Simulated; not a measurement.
**TeO₂ (P4_12_12): gap against strain (epitaxial in the xy plane)**

A 12-atom cell of TeO₂ (P4_12_12) from a materials database, relaxed with r2SCAN, then strained (epitaxial in the xy plane; changes of length per length, axes as in the cell below) with the atoms relaxed again within the symmetry that is left. The symmetry is P4_12_12 (No. 92, tetragonal); conventional cell a = 4.844 Å, c = 7.704 Å, 15.07 Å³ an atom. Te is surrounded by 4 O at 1.88–2.13 Å; O is surrounded by 2 Te at 1.88–2.13 Å. The values are computed, spin-unpolarised, and not measurements.

```
Te O
1.0
     4.84449    0.00000    0.00000
     0.00000    4.84449    0.00000
     0.00000    0.00000    7.70394
Te O
4 8
Direct
  0.97009 0.97009 0.50000
  0.52991 0.47009 0.75000
  0.47009 0.52991 0.25000
  0.02991 0.02991 0.00000
  0.73807 0.86109 0.31600
  0.26193 0.13891 0.81600
  0.86109 0.73807 0.68400
  0.36109 0.76193 0.06600
  0.13891 0.26193 0.18400
  0.23807 0.63891 0.43400
  0.76193 0.36109 0.93400
  0.63891 0.23807 0.56600
```

Gaps are the least over each mesh (PBE 6×6×4, r2SCAN 6×6×4, HSE06 4×4×2 when unstrained) and the special points, which keep their unstrained names; stress is the change from the unstrained cell, compression positive.

```tsv
strain (%)	free normal strain (%)	gap, PBE (eV)	gap, r2SCAN (eV)	gap, HSE06 (eV)	edges, HSE06	in-plane stress, r2SCAN (GPa)	energy rise, r2SCAN (meV/atom)
-3.0	+1.69	3.065	3.473	4.225	(-0.068, 0.401, 0) → Γ–M (0.48)	+3.22	8.6
-1.0	+0.50	3.057	3.455	4.195	Γ–X (0.75) → Γ–M (0.50)	+0.96	0.9
0.0	0.00	3.039	3.431	4.160	Γ–X (0.70) → Γ–M (0.50)	0.00	0.0
+1.0	-0.46	3.012	3.396	–	–	-0.87	0.8
+2.0	-0.71	2.975	3.351	–	–	-1.61	3.2
+3.0	-1.00	2.921	3.287	3.977	Γ–X (0.46) → Γ–M (0.51)	-2.24	6.8
```

Problem. Estimate the row for a strain of -2.0 %.

Solution.
```tsv
strain (%)	free normal strain (%)	gap, PBE (eV)	gap, r2SCAN (eV)	gap, HSE06 (eV)	edges, HSE06	in-plane stress, r2SCAN (GPa)	energy rise, r2SCAN (meV/atom)
-2.0	+1.00	3.064	3.468	4.213	Γ–X (0.78) → Γ–M (0.49)	+2.05	3.7
```

Between zero and the nearest strains the slope of the HSE06 gap against strain is -0.035 eV per percent for negative and -0.061 for positive strain.

Spin-orbit coupling is left out, which matters wherever the heavy atoms make up the band edges.

Where an edge lies off the special points, it is a point of the mesh or the k point where a search put PBE's edge or least direct gap, reused for the other functionals, whose own edges may lie a little apart.

Coordinates of k points refer to the reciprocal vectors of the primitive cell of the runs.

The meshes of the hybrids are coarse, so their gaps aren't converged to the digits shown.

Wall time of the runs with 12 atoms in the input: PBE single point (7 runs), 2 to 4.5 s each; r2SCAN single point (7 runs), 2.6 to 7.4 s each; HSE06 single point (5 runs), 39 to 51 s each. They ran on one NVIDIA H100 GPU, with 2 threads of AMD EPYC 7R13 (Zen 3). Each time covers all that its run computed. The hosts were shared, so the times are rough. The program was a development build.
